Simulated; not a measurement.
The system is VAu4.

```
Au V
1.0
    -3.24553    3.24553    2.01503
     3.24553   -3.24553    2.01503
     3.24553    3.24553   -2.01503
Au V
4 1
Direct
  0.20474 0.60342 0.80816
  0.79526 0.39658 0.19184
  0.60342 0.79526 0.39867
  0.39658 0.20474 0.60133
  0.00000 0.00000 0.00000
```

The cell is a database's computed one.

Base run:

* Program: an electronic-structure code
* Functional: PBEsol
* Potentials or basis: built-in PAW
* Cutoff: 420 eV (not typed: the program's choice for these potentials)
* k mesh: 6 × 6 × 6
* Occupations: fermi-dirac, width 0.05 eV
* Spin: collinear spin, ferromagnetic start
* Starting moments: [0.0, 0.0, 0.0, 0.0, 2.0] μB

Its results: band gap on the k mesh none (metal or under the smearing width); pressure -6.5 GPa; largest force 0.088 eV/Å.

**Question.** The run is repeated on the same cell with these changes: spin from collinear spin, ferromagnetic start to no spin polarisation. What comes out?

**Answer.** Band gap on the k mesh none (metal or under the smearing width); pressure -8.1 GPa; largest force 0.215 eV/Å.

Caveats: the PAW data sets come from PBE, with cores solved anew for the run's functional, which leaves a small shift of forces and pressure.

Of two timed runs behind this (PBEsol single point; inputs of 5 atoms), the shorter took 4.5 s of wall time and the longer 16 s, on 2 threads of Arm Neoverse V1. Launch command: `dft run input.yaml --threads 2 --pin off --max-ram 5632MiB --backend cpu --events-out ev --progress --plain --runs-dir out`. The hosts were shared with other jobs. The program was a development build.
